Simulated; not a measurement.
A first try at a phonon calculation by linear response of NaCl, space group Pm-3m, using the DFT code, driven from Python.

Script `nacl_dfpt.py`:
```python
from pathlib import Path

import dft
from ase import Atoms
import numpy as np

FUNCTIONAL = "LDA"
CUTOFF = 470
TOLERANCE = 1e-08
KGRID = (6, 6, 6)

atoms = Atoms(
    ["Na", "Cl"],
    scaled_positions=[
        [0.0, 0.0, 0.0],
        [0.5, 0.5, 0.5],
    ],
    cell=[
        [2.86, 0.0, 0.0],
        [0.0, 2.86, 0.0],
        [0.0, 0.0, 2.86],
    ],
    pbc=True,
)
system = dft.Crystal.from_ase(atoms)

job = system.calculation()
job = job.functional(FUNCTIONAL)
job = job.pseudopotentials("paw")
job = job.basis(CUTOFF)
job = job.scf(tolerance=TOLERANCE)
job = job.kpoints(*KGRID)
job = job.phonons("dfpt")
out = job.run(runs_dir="runs")
ph = out.phonons

print("Gamma modes (1/cm):", " ".join(f"{w:.1f}" for w in ph.gamma_omega_inv_cm))
print("in meV:", " ".join(f"{w * 0.1239842:.2f}" for w in ph.gamma_omega_inv_cm))
```

`python nacl_dfpt.py` gives:
```text
Traceback (most recent call last):
  File "nacl_dfpt.py", line 34, in <module>
    out = job.run(runs_dir="runs")
  ...
dft.RefusalError: YAML parse error: `scf.occupations.method` is required: fixed only where the cell keeps a band gap throughout the run, explicit beside scf.occupations.values (under evaluate: without them), else a smearing such as fermi_dirac (scf.occupations.width is optional; its entry in the input reference gives the default)
```
(Library frames cut from the traceback.)

What is wrong, and how is it mended?

The fault: the occupations aren't stated. The correction:

`nacl_dfpt.py`
```python
from pathlib import Path

import dft
from ase import Atoms
import numpy as np

FUNCTIONAL = "LDA"
CUTOFF = 470
SMEARING = "fermi_dirac"
WIDTH_EV = 0.05
TOLERANCE = 1e-08
KGRID = (6, 6, 6)

atoms = Atoms(
    ["Na", "Cl"],
    scaled_positions=[
        [0.0, 0.0, 0.0],
        [0.5, 0.5, 0.5],
    ],
    cell=[
        [2.86, 0.0, 0.0],
        [0.0, 2.86, 0.0],
        [0.0, 0.0, 2.86],
    ],
    pbc=True,
)
system = dft.Crystal.from_ase(atoms)

job = system.calculation()
job = job.functional(FUNCTIONAL)
job = job.pseudopotentials("paw")
job = job.basis(CUTOFF)
job = job.occupations(SMEARING, width=WIDTH_EV)
job = job.scf(tolerance=TOLERANCE)
job = job.kpoints(*KGRID)
job = job.phonons("dfpt")
out = job.run(runs_dir="runs")
ph = out.phonons

print("Gamma modes (1/cm):", " ".join(f"{w:.1f}" for w in ph.gamma_omega_inv_cm))
print("in meV:", " ".join(f"{w * 0.1239842:.2f}" for w in ph.gamma_omega_inv_cm))
```

The mended script runs so:

```console
$ python nacl_dfpt.py
Gamma modes (1/cm): 0.0 0.0 0.0 373.3 373.3 373.3
in meV: 0.00 0.00 0.00 46.29 46.29 46.29
```

Notes:
- The cell isn't relaxed first, so the values belong to this volume.
- No non-analytic term is added, so at the zone centre the longitudinal optical modes of a polar crystal aren't split off.
- The starting cell is as deposited in a crystallographic database; the results hold for this polymorph, which needn't be the stable one.
- The structure is taken as given; imaginary modes can come from an unrelaxed or unstable start.
- It ran for 3.7 s on 1 thread of Arm Neoverse V2 (shared host), peak memory 0.4 GiB.

(Lines on the test bed's own set-up are left out of the output.)
